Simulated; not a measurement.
Density of states of CuPt (R-3m, a = 2.740 Å, b = 2.740 Å, c = 12.930 Å, α = 90.00°, β = 90.00°, γ = 120.00°), in states per eV and primitive cell, averaged over bins of 0.3 eV. All numbers below come from an electronic-structure code, DFT PBE, scalar-relativistic, plane waves, PAW.

Settings: cutoff 420 eV, Γ-centred mesh 18×18×18 on the computed 2-atom cell, Gaussian smearing of 0.10 eV; no spin polarisation.

The cell is relaxed at this level. The states (both spins) are summed by tetrahedra on a 27×27×27 mesh at the self-consistent density. Energies are bin centres; the table starts no lower than −8 eV and ends at 6 eV, or lower where the solved bands end.

It is a metal at this level.

```tsv
E − E_F (eV)	total	Pt 5d	Cu 3d	Cu 4s	Pt 6s
-7.90	0.23	0.01	0.00	0.07	0.14
-7.60	0.25	0.02	0.00	0.07	0.15
-7.30	0.28	0.02	0.01	0.08	0.16
-7.00	0.31	0.04	0.01	0.09	0.17
-6.70	0.40	0.09	0.02	0.10	0.19
-6.40	1.14	0.65	0.07	0.13	0.28
-6.10	1.28	0.75	0.07	0.19	0.25
-5.80	1.34	0.79	0.12	0.28	0.15
-5.50	2.30	1.51	0.26	0.39	0.12
-5.20	2.21	1.63	0.26	0.21	0.09
-4.90	2.04	1.62	0.22	0.11	0.06
-4.60	1.84	1.29	0.39	0.05	0.09
-4.30	2.92	1.63	0.97	0.07	0.22
-4.00	2.90	1.84	0.85	0.04	0.14
-3.70	3.22	2.13	0.88	0.04	0.10
-3.40	2.47	1.46	0.82	0.04	0.08
-3.10	3.25	1.40	1.65	0.06	0.08
-2.80	5.23	1.56	3.41	0.11	0.07
-2.50	5.45	1.20	3.97	0.11	0.06
-2.20	5.16	0.97	3.98	0.07	0.05
-1.90	5.17	1.10	3.90	0.05	0.05
-1.60	5.19	1.48	3.56	0.04	0.06
-1.30	4.24	1.29	2.81	0.04	0.05
-1.00	4.00	1.80	2.04	0.05	0.06
-0.70	3.51	1.90	1.42	0.07	0.06
-0.40	2.25	1.37	0.72	0.06	0.06
-0.10	0.94	0.61	0.17	0.08	0.05
0.20	0.81	0.52	0.10	0.10	0.05
0.50	0.77	0.44	0.08	0.12	0.06
0.80	0.72	0.32	0.07	0.15	0.07
1.10	0.70	0.27	0.07	0.16	0.07
1.40	0.65	0.22	0.05	0.16	0.08
1.70	0.62	0.17	0.04	0.15	0.08
2.00	0.59	0.14	0.04	0.14	0.08
2.30	0.55	0.11	0.03	0.12	0.08
2.60	0.52	0.09	0.03	0.11	0.08
2.90	0.50	0.07	0.02	0.09	0.08
3.20	0.50	0.06	0.02	0.07	0.09
3.50	0.53	0.06	0.01	0.07	0.12
3.80	0.43	0.04	0.01	0.07	0.08
4.10	0.43	0.04	0.01	0.07	0.08
4.40	0.44	0.03	0.01	0.06	0.09
4.70	0.40	0.02	0.01	0.06	0.10
5.00	0.69	0.06	0.02	0.15	0.22
5.30	0.58	0.04	0.01	0.11	0.15
5.60	0.59	0.04	0.01	0.13	0.14
```

The columns after the total are the Löwdin projections on the occupied valence shells of the potentials. The rest of the total lies in shells that are empty in the free atom, which aren't projected, and between the atoms.

Spin-orbit coupling is left out, which matters for the bands of heavy elements.

Whether CuPt exists in this form wasn't checked.

Run times: 3 timed runs behind this took 4.2 to 88 s of wall time each, on one thread of Arm Neoverse V2 (where recorded). Of these: PBE single point, 88 s. Launch command of the longest: `dft run input.yaml --threads 1 --pin off --max-ram 2560MiB --backend cpu --events-out ev --progress --plain --runs-dir out`. Some hosts were shared, so the times are rough. The program was a development build.
